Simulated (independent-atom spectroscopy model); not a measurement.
Simulated for a thin foil from relativistic binary-encounter-Bethe cross sections with tabulated yields, Coster-Kronig feeding and branching; no absorption or detector response. Only a fixed set of main lines is modelled (Kα, Kβ; from Sc Lℓ, Lη, Lα, Lβ1-4,6,15, Lγ1-3; from Gd Mα and Mβ, which are rough), and Siegbahn partners within 80 eV are merged at their weighted mean. Lines under 0.5 % are left out. Conditions: 120 keV beam, spectrum up to 10 keV.

**Question.** Which composition gives this spectrum?

```tsv
energy (keV)	relative intensity
0.811	3.5
0.831	0.83
0.930	56.6
0.949	14.5
1.023	2.9
2.010	100.0
2.136	4.4
8.041	49.0
8.905	6.6
```

In this model the signal per atom, relative to the largest, is 1.00 for the peak at 0.930, 0.884 for the peak at 2.010.

A. Cu₂P
B. Cu₂P₃
C. CuP₂
D. Cu₃P

**Answer.** C. Assignments: 0.811 Cu Lℓ, 0.831 Cu Lη, 0.930 Cu Lα1,2, 0.949 Cu Lβ1, 1.023 Cu Lβ3,4, 2.010 P Kα1,2, 2.136 P Kβ1,3, 8.041 Cu Kα1,2, 8.905 Cu Kβ1,3. Intensity over signal per atom gives Cu 56.6/1.00 ≈ 57, P 100.0/0.884 ≈ 110, in the ratio 1 : 2.
